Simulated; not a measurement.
# MgCdS₂: a sublattice moved along a line

Level of theory: DFT PBEsol, scalar-relativistic, plane waves, PAW. The runs took a 420 eV cutoff, a Γ-centred 10×10×6 mesh and Gaussian smearing (0.03 eV). No spin polarisation. Energies are free energies at this smearing, counted from the undisturbed cell; pressure is positive in compression.

The undisturbed cell (as given, not relaxed at this level; it stands at -3.2 GPa, and it needn't be the usual structure):

```
Mg Cd S
1.0
     3.80768    0.00000    0.00000
     0.00000    3.80768    0.00000
     0.00000    0.00000    5.38570
Mg Cd S
1 1 2
Direct
  0.50000 0.50000 0.50000
  0.00000 0.00000 0.00000
  0.00000 0.00000 0.50000
  0.50000 0.50000 0.00000
```

Every Mg atom is moved by x along the Cartesian unit vector (-1.000, 0.000, 0.000); the cell and all other atoms stay fixed.

```
  x (Å)  ΔE (meV/cell) force along x on the moved atoms (eV/Å) pressure (GPa) gap on the mesh (eV)
-0.3000           76.1                                     0.56            -2.1                  0.11
-0.1500           17.5                                     0.24            -2.9                  0.10
 0.0000            0.0                                     0.00            -3.2                  0.10
 0.2250           40.8                                    -0.39            -2.5                  0.11
```

Timing: 4 of the runs behind this (PBEsol single point; inputs of 4 atoms) needed 14 to 42 s of wall time each, on one thread (processor not recorded). The program was a development build.
